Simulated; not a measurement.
Runs of the program on BaAs2Rh2. Symmetry: I4/mmm, No. 139, tetragonal system. Conventional cell: a = 4.061 Å, b = 4.061 Å, c = 13.060 Å, α = 90.00°, β = 90.00°, γ = 90.00°. Around Ba (site symmetry 4/mmm) lie 8 As at 3.44 Å and 8 Rh at 3.85 Å. Around Rh (site symmetry -4m2) lie 4 As at 2.45 Å. As (site symmetry 4mm) has 4 Rh at 2.45 Å as nearest neighbours. The cell is a database's computed one.

```tsv
level	gap on the mesh (eV)	pressure (GPa)	relaxed volume (Å³/atom)
PBEsol+D4	none	0.0	(a)
PBE+D4	-	0.0	20.80
RPBE+D3(BJ)	-	0.0	16.25
PBE+D3(BJ)	-	0.0	20.75
PBEsol+D3(BJ)	none	0.0	(b)
RPBE+D4	-	0.0	20.68
```

Alike in all rows: task relaxation of cell and atoms; potentials or basis built-in PAW; no spin polarisation; cell relaxed; k mesh 9 × 9 × 9; cutoff (eV) 420; smearing fermi-dirac 0.05 eV.

Task: Fill in the values left out.

Result: (a) 20.13; (b) 19.77.

Caveats: the plane-wave basis is chosen anew once the cell has moved, so the energies of steps on either side of that aren't comparable; the PAW data sets come from PBE, with cores solved anew for the run's functional, which leaves a small shift of forces and pressure (some runs); pairwise dispersion overbinds metals, which lowers pressure and volume (some runs); the volume moved by over 15 % (some runs).

A k mesh can miss the band edges, and the runs leave out spin-orbit coupling on As, Ba, Rh.

A gap of «none» marks a metal or a gap under the smearing width.

Wall time of the runs with 5 atoms in the input: RPBE+D4 cell relaxation, 14 s; PBE+D4 cell relaxation, 15 s; PBE+D3(BJ) cell relaxation, 17 s; PBEsol+D3(BJ) cell relaxation, 22 s; PBEsol+D4 cell relaxation, 26 s; RPBE+D3(BJ) cell relaxation, 39 s. They ran on 2 threads of AMD EPYC 9R45 (Zen 5). Each time covers all that its run computed. The hosts were shared with other jobs. The program was a development build.
